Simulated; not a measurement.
**CaO: from pressures at one cell to lattice constants**

```
Ca O
1.0
     0.00000    2.44900    2.44900
     2.44900    0.00000    2.44900
     2.44900    2.44900    0.00000
Ca O
1 1
Direct
  0.00000 0.00000 0.00000
  0.50000 0.50000 0.50000
```

The geometry is COD entry 9006719, unchecked; take it as a test cell. It was measured hot, at 1427 K.

All-electron LAPW, scalar-relativistic.

The runs use a Γ-centred 9×9×9 k mesh, Fermi–Dirac smearing of 0.03 eV, basis error target 0.25 meV/atom, no spin polarisation.

With PBE, a Birch–Murnaghan fit over five volumes gives V0 = 14.09 Å³/atom, B0 = 105.3 GPa and B0′ = 4.35. At the listed cell (14.69 Å³/atom) the functionals give these pressures:

| functional | P (GPa) |
| --- | --- |
| PBE | -3.99 |
| LDA | -11.77 |
| PBEsol | -7.84 |
| r²SCAN | -6.49 |

Q: Taking the stiffness at this cell, B = B0 + B0′P = 87.9 GPa, to hold for all functionals, estimate each one's zero-pressure volume for this shape.

A: Murnaghan's form from the cell, V0 = V (1 − B0′P/B)^(−1/B0′), gives PBEsol 13.62, r²SCAN 13.78 Å³/atom, against 14.09 for PBE; in length, PBEsol -1.1 %, r²SCAN -0.7 % from PBE. Each functional's own stiffness differs, by 20 to 30 % at times, and the shifts of volume are uncertain by as much. LDA lies too far from zero pressure for this estimate.

Run times: 8 timed runs behind this (inputs of 2 atoms) took 1.9 to 11 s of wall time each (median 2.7 s), on one thread (processor not recorded). The program was a development build.
